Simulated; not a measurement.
## Structure relaxation of ZrMnF6

Computed with DFT PBE, scalar-relativistic, plane waves, PAW.

The start is a database structure of ZrMnF6, space group Fm-3m (No. 225).

Input of the last, converged step (default PAW datasets):

```yaml
crystal:
  lattice:
    - [0.0, 4.11419773, 4.11419773]
    - [4.11419773, 0.0, 4.11419773]
    - [4.11419773, 4.11419773, 0.0]
  atoms:
    - { symbol: Zr, position: [0.5, 0.5, 0.5] }
    - { symbol: Mn, position: [0.0, 0.0, 0.0], spin: 4.6 }
    - { symbol: F, position: [0.74499932, 0.25500068, 0.25500068] }
    - { symbol: F, position: [0.25500068, 0.74499932, 0.74499932] }
    - { symbol: F, position: [0.25500068, 0.74499932, 0.25500068] }
    - { symbol: F, position: [0.74499932, 0.25500068, 0.74499932] }
    - { symbol: F, position: [0.25500068, 0.25500068, 0.74499932] }
    - { symbol: F, position: [0.74499932, 0.74499932, 0.25500068] }
basis:
  ecutwfc: 420
kpoints:
  mp_grid: { grid: [6, 6, 6] }
hamiltonian:
  xc: pbe
scf:
  occupations: { method: gaussian, width: 0.02 }
output:
  forces: true
  stress: true
  eigenvalues: true
  populations: true
magnetization:
  spin_polarized: true
relax:
  adjacent_minimum: "off"
  f_tol: 0.01
  max_steps: 80
  cell: { stress_tol: 0.05 }
```

Launched as:

```bash
dft run input.yaml --threads 1 --pin off --max-ram 2560MiB --backend cpu --events-out ev --progress --plain --runs-dir out
```

It took 110 s on 1 thread of Arm Neoverse V1, on a shared host, peak memory 0.53 GiB.

The program printed at the end:

```
SCF converged after 6 iterations
Magnetization: 5.0000 μB (37.0000 up, 32.0000 down)
Absolute magnetization: 5.0118 μB (∫|ρ↑−ρ↓|, with the PAW one-centre terms)
Spin contamination: 0.0031 ħ² per cell (⟨S²⟩ above its minimum at these occupations)
Per-site moments (μB) at R_I (Å): [(0.021681, 0.835948), (4.218994, 0.877550), (0.028791, 0.835948), (0.028791, 0.835948), (0.028791, 0.835948), (0.028791, 0.835948), (0.028791, 0.835948), (0.028791, 0.835948)]
Free energy (F): -12942.184851 eV
Harris-Foulkes:  -12942.184851 eV  (|F-HF|=9.09e-12)
Internal energy: -12942.184851 eV  (E = F + TS)
E sigma→0 (E₀):  -12942.184851 eV
Fermi energy:    4.341601 eV
--- Per-component energies (eV) ---
  E_band       = -955.924048
  E_kinetic    = 1866.850561
  E_local      = -8785.355654  (includes V_loc(G=0)·N_el)
  E_nonlocal   = 772.084416
  E_hartree    = 3460.817763
  E_xc         = -749.267330
  E_vxc        = -943.103821  (∫ρ·V_xc dr)
  E_paw        = -5465.407399  (= ΣΔE_a)
  E_vpaw       = -788.047658  (= ΣTr[D̂ρ^β])
  E_aug_tail   = 0.012356  (compensation charges beyond the density's cutoff)
  E_ewald      = -4041.919564
  E_smearing   =  0.000000  (= −TS)
  E_closure    =  0.000000  (closes the sum)
  Σ components = -12942.184851   (vs F -12942.184851, Δ=0.00e0)
--- Forces (eV/Å), atoms counted from 1 ---
  atom   1  Zr     0.00000000     0.00000000     0.00000000
  atom   2  Mn     0.00000000     0.00000000     0.00000000
  atom   3  F     -0.00013607     0.00000000     0.00000000
  atom   4  F      0.00013607     0.00000000     0.00000000
  atom   5  F      0.00000000    -0.00013607     0.00000000
  atom   6  F      0.00000000     0.00013607     0.00000000
  atom   7  F      0.00000000     0.00000000    -0.00013607
  atom   8  F      0.00000000     0.00000000     0.00013607
  max |Σ_I F_I| component: 3.75e-18 eV/Å
--- Stress (GPa, compression-positive) ---
        0.026911       0.000000       0.000000
        0.000000       0.026911       0.000000
        0.000000       0.000000       0.026911
  P = ⅓ Tr σ = 0.0269 GPa (0.269 kbar)
  k-point 0 ↑: bands = ["-77.4585", "-46.7170", "-46.2288", "-46.2288", "-46.2288", "-25.2279", "-25.2279", "-25.2279", "-20.5284", "-20.3520", "-20.3520", "-19.5674", "-19.5674", "-19.5674", "-3.9024", "-3.8034", "-3.8034", "-2.7542", "-2.7542", "-2.7542", "-2.3184", "-2.3184", "-2.3184", "-1.1869", "-1.1869", "-1.1869", "-1.1436", "-1.1436", "-1.1436", "-0.6307", "-0.6307", "-0.6307", "1.7277", "1.7277", "1.7277", "2.6010", "2.6010", "6.4277", "6.4277", "6.4277", "6.6209", "10.2925", "10.2925", "11.2026", "11.8436"]
  k-point 1 ↑: bands = ["-77.4585", "-46.7170", "-46.2288", "-46.2288", "-46.2288", "-25.2298", "-25.2278", "-25.2278", "-20.4960", "-20.3563", "-20.3563", "-19.6014", "-19.5629", "-19.5629", "-3.7922", "-3.7565", "-3.7565", "-2.7179", "-2.6820", "-2.6820", "-2.3901", "-2.3505", "-2.3505", "-1.3537", "-1.3040", "-1.3040", "-1.1779", "-1.1779", "-1.1136", "-0.6820", "-0.6820", "-0.6642", "1.7657", "1.7713", "1.7713", "2.7102", "2.7102", "6.4074", "6.4260", "6.4260", "6.8990", "10.1271", "10.1271", "11.0636", "11.5299"]
  k-point 2 ↑: bands = ["-77.4585", "-46.7170", "-46.2288", "-46.2288", "-46.2288", "-25.2338", "-25.2276", "-25.2276", "-20.4227", "-20.3649", "-20.3649", "-19.6779", "-19.5539", "-19.5539", "-3.6482", "-3.6482", "-3.4929", "-2.7515", "-2.5060", "-2.5060", "-2.4491", "-2.4181", "-2.4181", "-1.7321", "-1.6233", "-1.6233", "-1.1553", "-1.1553", "-1.0338", "-0.8165", "-0.8165", "-0.7504", "1.8362", "1.8524", "1.8524", "2.9240", "2.9240", "6.3648", "6.4219", "6.4219", "7.6522", "9.8293", "9.8293", "9.9881", "11.4697"]
  k-point 15 ↓: bands = ["-72.3575", "-46.6881", "-41.2317", "-41.2317", "-41.2317", "-25.1938", "-25.1935", "-25.1930", "-20.4188", "-20.3115", "-20.2975", "-19.5377", "-19.5184", "-19.5170", "-4.0096", "-3.4943", "-3.0349", "-2.5567", "-2.2785", "-2.2012", "-2.0306", "-1.9780", "-1.9162", "-1.5214", "-1.4094", "-1.3510", "-1.2960", "-1.2456", "-1.2157", "-1.1904", "-0.9241", "-0.6764", "5.8559", "6.1730", "6.2478", "6.5258", "6.5493", "6.7788", "6.8683", "6.9767", "8.6650", "9.7537", "10.1433", "10.4112", "11.0010"]
--- Relaxed structure (5 steps of the walk, 5 accepted, 2 SCFs on fresh bases) ---
  F+E_penalty+E_count = -12942.18485078 eV   max|allowed force component| = 1.361e-4 eV/Å   (the final SCF, on the basis selected at the relaxed cell)
  cell:  # Å, volume = 143.3538 Å³
    - [0.000000, 4.153936, 4.153936]
    - [4.153936, 0.000000, 4.153936]
    - [4.153936, 4.153936, 0.000000]
  atoms:
    - { symbol: Zr, position: [0.5, 0.5, 0.5] }
    - { symbol: Mn, position: [0.000000, 0.000000, 0.000000] }
    - { symbol: F, position: [0.743930, 0.256070, 0.256070] }
    - { symbol: F, position: [0.256070, 0.743930, 0.743930] }
    - { symbol: F, position: [0.256070, 0.743930, 0.256070] }
    - { symbol: F, position: [0.743930, 0.256070, 0.743930] }
    - { symbol: F, position: [0.256070, 0.256070, 0.743930] }
    - { symbol: F, position: [0.743930, 0.743930, 0.256070] }
--- Löwdin populations: 8 sites ---
  site symbol q [e]    m [muB]
     0     Zr     10.1804     0.0415
     1     Mn     13.5511     4.7300
     2      F      7.5084     0.0343
     3      F      7.5084     0.0343
     4      F      7.5084     0.0343
     5      F      7.5084     0.0343
     6      F      7.5084     0.0343
     7      F      7.5084     0.0343
  spilling = 0.003162 (of n_electrons = 69.000000)
```

Absolute energies hang on the potentials; compare differences alone.

The result has space group Fm-3m (No. 225). Around Zr lie 6 F at 2.03 Å; around Mn lie 6 F at 2.13 Å; around F lie 1 Zr at 2.03 Å and 1 Mn at 2.13 Å.

Against the elements it lies at -3.241 eV/atom. Formation energies are uncorrected and refer to the elements' standard structures at the same level (F₂ as a molecule).

Symmetry constrained the relaxation, so the result can be a saddle point.